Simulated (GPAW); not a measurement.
# Mn3Si (P1) in GPAW: single point with PBEsol

Aim: the single point of Mn3Si with PBEsol.

Program: GPAW 26.7.0. These are calculated values, not measurements. Logs are shortened: lines on timing, memory, paths and dates and some standing lists are left out, and cuts for length are marked. The log counts tension as positive stress, the text compression.

**1. The cell of the first run**

The typed cell holds 4 atoms: a = 4.046 Å, b = 4.046 Å, c = 4.046 Å, α = 60.00°, β = 60.00°, γ = 60.00°.

**2. Single point, PBEsol, collinear spin, ferromagnetic start (atoms moved at random, drawn with an rms of 0.05 Å)**

Contents of run.py:

```python
from ase import Atoms
from ase.dft.bandgap import bandgap
from ase.io import write
from ase.units import GPa
from ase.parallel import parprint
from gpaw import GPAW, PW, setup_paths

setup_paths.insert(0, '.')

atoms = Atoms(['Mn', 'Mn', 'Mn', 'Si'],
              cell=[[0.0, 2.861, 2.861],
                    [2.861, 0.0, 2.861],
                    [2.861, 2.861, 0.0]],
              scaled_positions=[[0.744606, 0.772294, 0.741877],
                                [0.268012, 0.243566, 0.247757],
                                [0.511109, 0.474926, 0.505556],
                                [0.002578, 0.002802, -0.013743]],
              pbc=True)
atoms.set_initial_magnetic_moments([4.0, 4.0, 4.0, 0.0])

calc = GPAW(mode=PW(600),
            xc='PBEsol',
            kpts={'size': (8, 8, 8), 'gamma': True},
            occupations={'name': 'fermi-dirac', 'width': 0.05},
            nbands=44,
            convergence={'density': 1e-05, 'energy': 1e-05},
            maxiter=150,
            txt='gpaw.txt')
atoms.calc = calc
energy = atoms.get_potential_energy()
forces = atoms.get_forces()
stress = atoms.get_stress()
calc.write('gs.gpw')
write('result.traj', atoms)
parprint(f'Energy: {energy:.6f} eV')
parprint('Forces (eV/A):')
parprint(forces.round(4))
parprint('Stress (GPa):', (stress / GPa).round(3))
parprint('Moments:', calc.get_magnetic_moments().round(3))
parprint('Fermi level:', round(calc.get_fermi_level(), 4), 'eV')
parprint(f'Gap: {bandgap(calc)[0]:.4f} eV, direct: {bandgap(calc, direct=True)[0]:.4f} eV')
```

Potentials or basis: PAW data sets generated in the run's folder for this functional, pw.

On the command line:

```bash
gpaw-setup -f PBEsol Mn Si
OMP_NUM_THREADS=1 mpirun -n 4 gpaw python run.py
```

gpaw.txt:

```text
__  _  _
 | _ |_)|_||  |
 |__||  | ||/\| - 26.7.0

Input parameters:
  mode=PW(ecut=600.0),
  convergence={'density': 1e-05, 'energy': 1e-05},
  kpts=MonkhorstPack(size=(8, 8, 8), gamma=True),
  maxiter=150,
  nbands=44,
  occupations=Occupations(name='fermi-dirac', width=0.05),
  xc=XC(name='PBEsol')

Diagonalizing LCAO Hamiltonian
Converting LCAO to pw mode

                     Mn

                Mn

            Mn

       Si

Atoms  # Å, Bohr magnetons
|   | symbol |         x |         y |        z |    initial magnetic moments |
|---|--------|-----------|-----------|----------|-----------------------------|
| 0 |     Mn |  4.332043 |  4.252828 | 4.339851 | ( 0.0000,  0.0000,  4.0000) |
| 1 |     Mn |  1.405675 |  1.475615 | 1.463625 | ( 0.0000,  0.0000,  4.0000) |
| 2 |     Mn |  2.805159 |  2.908679 | 2.821046 | ( 0.0000,  0.0000,  4.0000) |
| 3 |     Si | -0.031302 | -0.031943 | 0.015392 | ( 0.0000,  0.0000,  0.0000) |

Unit cell  # Å
| periodic |        x |        y |        z |  lengths |    angles |
|----------|----------|----------|----------|----------|-----------|
|      yes | 0.000000 | 2.861000 | 2.861000 | 4.046065 | 60.000000 |
|      yes | 2.861000 | 0.000000 | 2.861000 | 4.046065 | 60.000000 |
|      yes | 2.861000 | 2.861000 | 0.000000 | 4.046065 | 60.000000 |

Number of symmetries: 1
Symmetry operations  # r_c * U_cc + t_c -> r_c
|   | kind |            matrix            |
|---|------|------------------------------|
| 0 |  E   |  1, 0, 0,  0, 1, 0,  0, 0, 1 |

BZ-sampling:
  Number of BZ points: 512
  Number of IBZ points: 260

  Monkhorst-Pack size: [8, 8, 8]
  Monkhorst-Pack shift: [0.0625, 0.0625, 0.0625]

K-points  # in reciprocal-cell coordinates
|     |                                coordinates |     weight |
|-----|--------------------------------------------|------------|
|   0 | (  0.00000000,   0.00000000,   0.00000000) | 0.00195312 |
|   1 | (  0.00000000,   0.00000000,   0.12500000) | 0.00390625 |
|   2 | (  0.00000000,   0.00000000,   0.25000000) | 0.00390625 |
|   3 | (  0.00000000,   0.00000000,   0.37500000) | 0.00390625 |
|   4 | (  0.00000000,   0.00000000,   0.50000000) | 0.00195312 |
|   5 | (  0.00000000,   0.12500000,  -0.37500000) | 0.00390625 |
|   6 | (  0.00000000,   0.12500000,  -0.25000000) | 0.00390625 |
|   7 | (  0.00000000,   0.12500000,  -0.12500000) | 0.00390625 |
|   8 | (  0.00000000,   0.12500000,   0.00000000) | 0.00390625 |
|   9 | (  0.00000000,   0.12500000,   0.12500000) | 0.00390625 |
| ... |                                            |            |
| 259 | (  0.50000000,   0.50000000,   0.50000000) | 0.00195312 |

Plane wave coefficients: 1588
Cutoff: 600.0 eV

Spin-components: 2 (collinear spins)
Bands:           44
Projectors:      23
Spin-degeneracy: 1
Datatype:        complex128

Parallelization:
  kpt:    4
  domain: 1
  band:   1

Density:
  Valence electrons: 49.0
  Components: 2
  Grid points: [24 24 24]
  Charge: 0.0  # |e|

Potential:
  Grid points: [24 24 24]

species:
  Mn:
    name:    Manganese
    Z:       25.0
    valence: 15
    core:    10
    charge:  0.0  # [|e|]
    compensation charges:
      type: gauss
      rc: 0.38  # [Å]
      lmax: 2
    cutoffs:
      filter: 2.14  # [Å]
      core: 0.86  # [Å]
    projectors
    | kind |    occ | energy [eV] | rcut [Å] |
    |------|--------|-------------|----------|
    |   3s |  2.000 |     -85.624 |    1.275 |
    |   4s |  2.000 |      -5.124 |    1.275 |
    |   3p |  6.000 |     -54.486 |    1.281 |
    |   4p |  0.000 |      -1.348 |    1.281 |
    |   3d |  5.000 |      -6.794 |    1.138 |
    |    d |        |      20.417 |    1.138 |

    Using partial waves for Mn as LCAO basis

  Si:
    name:    Silicon
    Z:       14.0
    valence: 4
    core:    10
    charge:  0.0  # [|e|]
    compensation charges:
      type: gauss
      rc: 0.33  # [Å]
      lmax: 2
    cutoffs:
      filter: 1.86  # [Å]
      core: 2.06  # [Å]
    projectors
    | kind |    occ | energy [eV] | rcut [Å] |
    |------|--------|-------------|----------|
    |   3s |  2.000 |     -10.768 |    1.058 |
    |   3p |  2.000 |      -4.057 |    1.058 |
    |    s |        |      16.444 |    1.058 |
    |    p |        |      23.155 |    1.058 |
    |    d |        |       0.000 |    1.058 |

    Using partial waves for Si as LCAO basis

Reference energy: -102321.634747  # eV

eigensolver:
  PPCG
  Converge bands: occupied
  niter=2

density mixing:
  MSR1-Mixer
  Pratt-step length: 0.05
  Maximum mixing coefficient: 0.75
  Old densities: 10
  SVD Regularization: 0.005
  Good broyden scale: 1.0
  Trust region scale: 1.0
  Backstep threshold: 4.0
  History deletion threshold: 6.0
  Fourier metric: weight=20.0, sigma=0.015

occupation numbers:
  Fermi-Dirac:
    width: 0.0500  # eV

poisson solver:
  ecut: 4800.0  # eV

xc functional:
  name: PBEsol with 2 nearest neighbor stencil

convergence criteria:
- Maximum integral of absolute [dens]ity change: 1e-05 electrons / valence electron
- Maximum [total energy] change in last 3 cyles: 1e-05 eV / valence electron
- Maximum integral of absolute [eigenst]ate change: 4e-08 eV^2 / valence electron
maximum number of iterations: 150

SCF iterations
|iter     | |      energy | eigst |  dens |  magmom |
|---------|-|-------------|-------|-------|---------|
|iter:   1| |  -35.465375 | +0.52 |       | +12.0239|
|iter:   2| |  -35.631196 | -1.75 | -0.97 | +11.8257|
|iter:   3| |  -36.939926 | -2.01 | -1.00 |  +9.9141|
|iter:   4| |  -40.317633 | -1.49 | -1.06 |  +7.3701|
|iter:   5| |  -39.234034 | -1.57 | -0.76 |  +7.1466|
|iter:   6| |  -41.195676 | -1.63 | -0.86 |  +5.9721|
|iter:   7| |  -37.626247 | -1.86 | -0.82 |  +4.3957|
|iter:   8| |  -37.853962 | -2.89 | -1.44 |  +2.8611|
|iter:   9| |  -37.914084 | -2.52 | -1.31 |  +3.2829|
|iter:  10| |  -37.974559 | -2.85 | -1.66 |  +2.3547|
|iter:  11| |  -37.971775 | -3.18 | -1.68 |  +2.6420|
[... 5 lines left out ...]
|iter:  17| |  -38.089727 | -2.97 | -2.21 |  +0.4817|
|iter:  18| |  -38.130423 | -3.00 | -1.89 |  +1.2389|
|iter:  19| |  -38.096160 | -3.70 | -2.09 |  +1.5484|
|iter:  20| |  -38.099065 | -5.56 | -2.11 |  +1.5042|
|iter:  21| |  -38.127496 | -3.95 | -2.16 |  +1.1977|
|iter:  22| |  -38.148401 | -3.69 | -2.18 |  +0.9452|
|iter:  23| |  -38.136105 | -4.12 | -2.08 |  +0.9796|
|iter:  24| |  -38.136601 | -4.63 | -2.74 |  +0.9441|
|iter:  25| |  -38.137085 | -5.13 | -2.76 |  +1.0156|
|iter:  26| |  -38.137157 | -5.17 | -2.93 |  +0.9699|
|iter:  27| |  -38.137271c| -5.18 | -2.96 |  +1.0182|
|iter:  28| |  -38.137326c| -6.78 | -3.76 |  +1.0112|
|iter:  29| |  -38.137300c| -7.29 | -4.08 |  +1.0142|
|iter:  30| |  -38.137299c| -7.72c| -4.54 |  +1.0141|
|iter:  31| |  -38.137300c| -8.15c| -5.02c|  +1.0139|

Converged in 31 steps
Energy contributions relative to reference atoms: (reference = -102321.634747)

Energy contributions:
  Kinetic:          -4.148875
  Coulomb:           4.608074
  Zero:              0.609142
  External:          0.000000
  Xc:              -39.194042
  Entropy:          -0.023199
  Spinorbit:         0.000000
  ----------------------------
  Free energy:     -38.148900
  Extrapolated:    -38.137300

dipole moment: (-0.184469, -0.189939, -11.932632)  # |e|*Ang

Total magnetic moment: (0.000000, 0.000000, 1.013854)

Local magnetic moments
|        x |        y |         z |
|----------|----------|-----------|
| 0.000000 | 0.000000 | -0.778069 |  # Mn   0
| 0.000000 | 0.000000 | -0.785727 |  # Mn   1
| 0.000000 | 0.000000 |  2.491955 |  # Mn   2
| 0.000000 | 0.000000 |  0.037013 |  # Si   3

Fermi level: 10.156
Eigenvalues  # (at kpt = [0.000, 0.000, 0.000])
| band index |      eig [eV] | occ [0-1] |      eig [eV] | occ [0-1] |
|------------|---------------|-----------|---------------|-----------|
|          0 |       -70.037 |     1.000 |       -68.952 |     1.000 |
|        ... |               |           |               |           |
|         15 |         6.448 |     1.000 |         6.196 |     1.000 |
|         16 |         6.528 |     1.000 |         6.770 |     1.000 |
|         17 |         6.576 |     1.000 |         6.785 |     1.000 |
|         18 |         7.504 |     1.000 |         8.691 |     1.000 |
|         19 |         7.529 |     1.000 |         8.745 |     1.000 |
|         20 |         7.554 |     1.000 |         8.763 |     1.000 |
|         21 |        10.025 |     0.932 |        10.083 |     0.811 |
|         22 |        10.044 |     0.905 |        10.203 |     0.283 |
|         23 |        10.765 |     0.000 |        10.302 |     0.052 |
|         24 |        10.896 |     0.000 |        10.875 |     0.000 |
|         25 |        10.957 |     0.000 |        10.888 |     0.000 |
|         26 |        11.385 |     0.000 |        11.858 |     0.000 |
|         27 |        11.400 |     0.000 |        11.892 |     0.000 |
|         28 |        13.531 |     0.000 |        13.838 |     0.000 |
|         29 |        14.814 |     0.000 |        14.465 |     0.000 |
|        ... |               |           |               |           |
|         43 |        33.182 |     0.000 |        33.202 |     0.000 |

No gap
No difference between direct/indirect transitions

Forces  # eV/Ang
|        x |        y |        z |
|----------|----------|----------|
| -0.83261 |  0.64126 | -0.46092 |  # Mn   0
|  0.21684 | -0.67058 | -0.16143 |  # Mn   1
|  0.38784 | -0.36387 |  0.52619 |  # Mn   2
|  0.22794 |  0.39318 |  0.09618 |  # Si   3

Stress tensor  # eV/Ang^3
|         x |        y |         z |
|-----------|----------|-----------|
|  0.085044 | 0.000095 | -0.003502 |
|  0.000095 | 0.082842 |  0.002096 |
| -0.003502 | 0.002096 |  0.085261 |

# Writing to gs.gpw (mode='')
```

Run time: 11 min. Hardware: 4 MPI ranks of Arm Neoverse V1, shared host; peak memory 0.36 GiB.

Results:

| Property | Result |
| --- | --- |
| Free energy | -38.1489 eV |
| Pressure | -13.5 GPa |
| Largest force | 1.148 eV/Å |
| Band gap on the k mesh | none (metal or under the smearing width) |
| Net moment | 1.01 μB per cell |
| Site moments | Mn -0.78, -0.79, +2.49; Si +0.04 μB |

Forces in eV/Å, atoms in the order of the input:
```
Mn  -0.833  0.641 -0.461
Mn   0.217 -0.671 -0.161
Mn   0.388 -0.364  0.526
Si   0.228  0.393  0.096
```
